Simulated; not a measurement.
## What moves the field gradients of Sr4Al6WO16?

Cell of run 1: an entry of the Crystallography Open Database (COD).

Space group I-43m (No. 217); a = 9.4200 Å.

| site | Wyckoff | site symmetry | x | y | z |
| --- | --- | --- | --- | --- | --- |
| Sr | 8c | .3m | 0.2400 | 0.2400 | 0.2400 |
| Al | 12d | -4.. | 0.2500 | 0.5000 | 0.0000 |
| W | 2a | -43m | 0.0000 | 0.0000 | 0.0000 |
| O12 | 24g | ..m | 0.1400 | 0.4500 | 0.1400 |
| O24 | 8c | .3m | 0.3800 | 0.3800 | 0.3800 |

One atom of each set is listed; the run and its k-mesh use a cell of 27 atoms with edges of 8.16, 8.16, 8.16 Å.

Relaxed positions (PBE, cell held):

Sr (0.2423, 0.2423, 0.2423)
Al (0.2500, 0.5000, 0.0000)
W (0.0000, 0.0000, 0.0000)
O12 (0.1607, 0.4918, 0.1607)
O24 (0.3908, 0.3908, 0.3908)

All runs are DFT with the program (plane waves and PAW, scalar-relativistic unless spin–orbit coupling is named, Γ-centred meshes, Fermi–Dirac smearing where given) in this cell.

Run 1: PBE, atoms as given; 420 eV, 4×4×4 k-points, smearing 0.02 eV.
Run 2: PBE, atoms relaxed; 420 eV, 4×4×4 k-points, smearing 0.02 eV.
Run 3: r2SCAN, at the relaxed atoms; 500 eV, 4×4×4 k-points, smearing 0.02 eV.
Run 4: PBE with spin–orbit coupling, at the relaxed atoms; 420 eV, 4×4×4 k-points, smearing 0.02 eV.

```tsv
run	Sr V_zz (η)	Al V_zz (η)	O12 V_zz (η)	O24 V_zz (η)
1	8.74 (0.00)	-0.79 (0.00)	3.61 (0.72)	3.50 (0.00)
2	8.98 (0.00)	1.89 (0.00)	2.27 (0.72)	0.95 (0.00)
3	9.21 (0.00)	1.89 (0.00)	2.02 (0.98)	0.91 (0.00)
4	?	?	?	?
```

V_zz in 10²¹ V/m²; 4 of the 5 sets of like atoms are followed.

Question: Estimate the row of run 4.

Answer: Sr: 8.98 (0.00); Al: 1.89 (0.00); O12: 2.27 (0.72); O24: 0.97 (0.00). It lies nearest to run 2, from whose tensors on these sites it differs by 0.02 at most (largest principal value of the difference). Taken one at a time, the positions of the atoms (as given or relaxed) move the tensors on these sites by up to 2.68 (largest principal value of the change, on Al), the functional (r2SCAN with its higher cutoff) by 0.29 (O12), spin–orbit coupling by 0.02. On O12 V_xx and V_yy change places between runs (or their axes turn by over 50°), so η hides a larger change.

The database positions were far from equilibrium, so the relaxed structure may not be the compound's real one. With these PAW files V_zz is typically within 2 to 3 % of all-electron values, but misses above 10 % occur on Al. In runs 1, 3 the atoms aren't at the calculated equilibrium (largest force 6.4, 0.55 eV/Å). The cell isn't the equilibrium one in runs 2, 4 (calculated pressure 6, 6 GPa), and the entry's cell may itself be off. Run 1: The database positions are far from the calculated equilibrium, so these values describe the entry as written and may be far from the real compound's.

Time and hardware: 4 timed runs behind this (inputs of 27 atoms) took 34 s to 6.1 min of wall time each, on one thread of Intel Xeon Platinum 8488C (Sapphire Rapids). Launch command: `dft run input.yaml --threads 1 --pin off --max-ram 3072MiB --backend cpu --events-out ev --progress --plain --runs-dir out`. The hosts were shared, and the program was a development build.
